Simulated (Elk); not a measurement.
Co under changes of volume

One of the cells (10.640 Å³/atom); the others are scaled copies at fixed shape and fractional positions:

```
Co
1.0
     2.47200    0.00000    0.00000
    -1.23600    2.14081    0.00000
     0.00000    0.00000    4.02114
Co
2
Direct
  0.66667 0.33333 0.75000
  0.33333 0.66667 0.25000
```

| Item | Value |
| --- | --- |
| Program | Elk 11.2.3 (patched build) |
| Functional | PBE |
| Potentials or basis | LAPW |
| rgkmax | 8.5 |
| k mesh | 12 × 12 × 7 |
| Occupations | fermi-dirac, width 0.05 eV |
| Spin | collinear spin, ferromagnetic start |
| Seed fields in the spheres | [2.0, 2.0] a.u. |

```tsv
volume (Å³/atom)	energy over the lowest point (meV/atom)	moment (μB per cell)
10.002	48.56	3.03
10.215	?	?
10.427	10.88	3.15
10.640	2.44	3.20
10.853	0.00	3.24
11.066	2.80	3.28
11.279	10.71	3.31
```

Question: What does the run at 10.215 Å³/atom give?

Answer: Energy over the lowest point 25.86 meV/atom; moment 3.09 μB per cell.

Worked out: A Birch-Murnaghan fit of order 3 (a polynomial in V^(-2/3)) to the other rows has its minimum at 10.84 Å³/atom with B0 = V·E''(V) = 208 GPa and B' = 4.3 at fixed shape and positions, which overstates the stiffness. It gives 25.99 meV/atom at 10.215 Å³/atom, against the run's 25.86. A parabola through the other rows of the moment, of slope 0.279 μB per Å³/atom there, gives 3.09 μB, against the run's 3.09.

Energies are extrapolated to zero smearing.

Caveats: no other magnetic states were tried; some core charge leaks from the spheres.

Timing: 7 timed runs behind this (PBE equation of state; inputs of 2 atoms) needed 7.3 to 8 min of wall time each (median 7.9 min), on 2 threads of Arm Neoverse V1. Launch command: `OMP_NUM_THREADS=2 elk`. The hosts were shared with other jobs, which can slow a run.
